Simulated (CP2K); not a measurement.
Crystal: CsBr.

```
Cs Br
1.0
     5.17749    0.00000    0.00000
     2.58874    4.48383    0.00000
     2.58874    1.49461    4.22740
Cs Br
1 1
Direct
  0.00000 0.00000 0.00000
  0.50000 0.50000 0.50000
```

The cell comes from a database or a generator and needn't be the stable form of this composition.

Base run:

- Program: CP2K 2026.2
- Functional: PBEsol
- Potentials or basis: POTENTIAL_UZH Cs GTH-PBE-q9, Br GTH-PBE-q7; TZVP-MOLOPT-PBE-GTH basis
- Density cutoff: 6123 eV
- k mesh: 6 × 6 × 6
- Occupations: gaussian, width 0.02 eV
- Spin: no spin polarisation

Its results: band gap on the k mesh 4.12 eV, direct; pressure -0.2 GPa.

Task: The run is repeated on the same cell with these changes: functional from PBEsol to PBE; occupations from gaussian, width 0.02 eV to gaussian, width 0.1 eV. What comes out?

Result: Band gap on the k mesh 4.29 eV, direct; pressure 0.6 GPa.

Caveats: spin-orbit coupling is left out, which moves the levels of the heavy elements; the basis of atomic orbitals isn't converged, which shifts pressures, moduli and gaps; the potentials were made for another functional, which shifts forces and pressure (some runs).

Wall-clock times with 2 atoms in the input: PBEsol single point, 54 s; PBE single point, 64 s. They ran on one thread of AMD EPYC 7R43 (Zen 3). Launch command: `OMP_NUM_THREADS=1 cp2k.psmp -i csbr_scf.inp -o csbr_scf.out`. Each time covers all that its run computed. The hosts were shared with other jobs.
